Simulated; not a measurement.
## Structures of PdS₂: which is lowest?

Plane-wave DFT with scalar-relativistic PAW potentials, cutoff 420 eV, Γ-centred meshes chosen by cell and gap, Gaussian smearing with energies taken to zero width. Every cell was relaxed (cell and atoms) in a run of its own, within the symmetry of its start. Functional: PBE+D3(BJ).

Relaxed structures (starts from databases or built by putting these elements on another compound's sites):
A. P-3m1, 3 atoms in the computed cell, a = 3.574 Å, c = 4.479 Å; sites (symmetry × multiplicity) Pd -3m. × 1, S 3m. × 2; start: built
B. Pbca, 12 atoms in the computed cell, a = 5.521 Å, b = 5.584 Å, c = 7.099 Å; sites (symmetry × multiplicity) Pd -1 × 4, S 1 × 8; start: database

Q: Rank them by energy. Could pressure change the order?

A:
| structure | group | E − E(lowest) (meV/atom) | V (Å³/atom) | gap on mesh (eV) |
| --- | --- | --- | --- | --- |
| B | Pbca | 0.0 | 18.24 | 0.00 |
| A | P-3m1 | 61 | 16.52 | 0.00 |

B is lowest, 61 meV/atom under A. A is denser by 1.72 Å³/atom, so pressure favours it: ΔE/ΔV, with ΔE in eV and 1 eV/Å³ = 160.2 GPa, gives about 6 GPa for equal enthalpy if both cells were rigid, a rough figure since the two compress differently. Other structures may lie lower than all of these, and vibrations aren't counted.

Cost: of two timed runs behind this (PBE+D3(BJ) cell relaxation; inputs of 3 to 12 atoms), the shorter took 39 s of wall time and the longer 84 s, on 1 to 2 threads of Intel Xeon Platinum 8488C (Sapphire Rapids), where recorded. Some hosts were shared, so the times are rough. The program was a development build.
